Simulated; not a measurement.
# RbOs2O6, one structure, two calculations

Cell: a Materials Project structure (computed, not necessarily an observed phase), atoms as given.

Space group Fd-3m:1 (No. 227); a = 10.1520 Å.

```
site  Wyckoff  site symmetry       x       y       z
  Rb       8a           -43m  0.5000  0.5000  0.0000
  Os      16d           .-3m  0.1250  0.3750  0.8750
   O      48f           2.mm  0.2500  0.0597  0.7500
```

One atom of each set is listed; the run and its k-mesh use a cell of 18 atoms with edges of 7.18, 7.18, 7.18 Å.

First run. Computed with an electronic-structure code: DFT, PBE, plane waves and PAW, scalar-relativistic, 420 eV cutoff, Γ-centred 5×5×5 k-points, Fermi–Dirac smearing 0.05 eV.

```tsv
site	V_zz (10²¹ V/m²)	η
Os	-11.30	0.00
O	6.29	0.25
```

Second run. The same atoms and settings, except that the functional is r2SCAN, the cutoff is 500 eV and the mesh is 6×6×6.

**Question.** What does the second run give?

**Answer.** 

```json
{"site": "Os", "V_zz": "-11.34", "η": "0.00", "change of V_zz": "-0.04"}
{"site": "O", "V_zz": "6.24", "η": "0.31", "change of V_zz": "-0.05"}
```

The largest change of V_zz is on O, from 6.29 to 6.24. In per cent, |V_zz| changes by 0 on Os, -1 on O (all sites that start above 2). Sites without a gradient aren't listed.

Spin–orbit coupling is left out, which by the program's warning shifts gradients at and beside heavy atoms such as Os by some per cent, and by up to a factor of two. Semilocal functionals can leave a metal where correlation in the d or f shell opens a gap in the real compound, and that would change the values at and beside Os.

Of two timed runs behind this (inputs of 18 atoms), the shorter took 26 s of wall time and the longer 88 s, on one thread of Arm Neoverse V1. Launch command: `dft run input.yaml --threads 1 --pin off --max-ram 2560MiB --backend cpu --events-out ev --progress --plain --runs-dir out`. The hosts were shared, so the times are rough. The program was a development build.
